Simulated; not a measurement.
Crystal: GdPd3.

```
Gd Pd
1.0
     4.08000    0.00000    0.00000
     0.00000    4.08000    0.00000
     0.00000    0.00000    4.08000
Gd Pd
1 3
Direct
  0.00000 0.00000 0.00000
  0.50000 0.50000 0.00000
  0.50000 0.00000 0.50000
  0.00000 0.50000 0.50000
```

Program: an electronic-structure code. Alike in all runs: task band structure; potentials or basis built-in PAW; cell as given; smearing fermi-dirac 0.05 eV.

**Question.** Order these runs on this cell by their pressure, lowest first.
A. level LDA; spin non-collinear, ferromagnetic start, SOC; k mesh 5 × 5 × 5; cutoff (eV) 420
B. level BLYP; spin collinear, ferromagnetic start; k mesh 7 × 7 × 7; cutoff (eV) 420
C. level r2SCAN; spin non-collinear, ferromagnetic start, SOC; k mesh 5 × 5 × 5; cutoff (eV) 500
D. level PBEsol; spin collinear, ferromagnetic start; k mesh 7 × 7 × 7; cutoff (eV) 420

**Answer.** A (-5.8 GPa), D (-0.8 GPa), C (2.8 GPa), B (15.0 GPa).

Caveats: the PAW data sets come from PBE, with cores solved anew for the run's functional, which leaves a small shift of forces and pressure; the magnetic or orbital state may not be the lowest (some runs); the potentials were made for another functional, which shifts forces and pressure (some runs).

Not every run made on this cell is shown here.

Wall time of the runs with 4 atoms in the input: PBEsol band structure, 5.9 s; BLYP band structure, 7.4 s; LDA band structure with spin-orbit coupling, 72 s; r2SCAN band structure with spin-orbit coupling, 3 min. They ran on 2 threads of various AMD EPYC and Intel Xeon processors. This isn't a like-for-like benchmark. The hosts were shared with other jobs. The program was a development build.
